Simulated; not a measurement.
**LiC (Immm), one atom moved along a line**

Theory: DFT PBEsol, scalar-relativistic, plane waves, PAW. Cutoff 420 eV, Γ-centred 8×8×8 k-points, Gaussian smearing of 0.05 eV. No spin polarisation. Energies are free energies at this smearing, counted from the undisturbed cell; pressure is positive in compression.

The undisturbed cell (relaxed at this level; it needn't be the usual structure):

```
Li C
1.0
    -1.78655    2.40274    2.65248
     1.78655   -2.40274    2.65248
     1.78655    2.40274   -2.65248
Li C
2 2
Direct
  0.73854 0.23854 0.50000
  0.26146 0.76146 0.50000
  0.13078 0.00000 0.13078
  0.86922 0.00000 0.86922
```

Atom 1 (Li) is moved by x along the Cartesian unit vector (0.000, -0.814, -0.581); the cell and all other atoms stay fixed.

| x (Å) | ΔE (meV/cell) | force along x on the moved atoms (eV/Å) | pressure (GPa) | gap on the mesh (eV) |
| --- | --- | --- | --- | --- |
| -0.4500 | 255.0 | 0.93 | 1.8 | 3.17 |
| -0.3375 | 157.1 | 0.80 | 1.1 | 3.14 |
| -0.2250 | 76.8 | 0.62 | 0.5 | 3.12 |
| -0.1125 | ? | 0.36 | 0.1 | ? |
| 0.0000 | 0.0 | 0.00 | 0.0 | 3.16 |
| 0.1125 | ? | ? | 0.2 | 3.22 |
| 0.2250 | 121.0 | ? | 1.0 | ? |
| 0.3375 | 311.7 | -2.24 | 2.4 | 3.34 |
| 0.3938 | 455.9 | -2.91 | 3.4 | 3.28 |
| 0.4500 | 641.3 | -3.72 | 4.6 | 3.22 |

Problem. Give the withheld values.

Solution. ΔE (meV/cell) at x (Å) = -0.1125: 21.3; gap on the mesh (eV) at x (Å) = -0.1125: 3.13; ΔE (meV/cell) at x (Å) = 0.1125: 26.7; force along x on the moved atoms (eV/Å) at x (Å) = 0.1125: -0.50; force along x on the moved atoms (eV/Å) at x (Å) = 0.2250: -1.22; gap on the mesh (eV) at x (Å) = 0.2250: 3.29.

Cost: 10 runs of about 1.1 core-minutes in all, on Arm Neoverse V1 (shared hosts).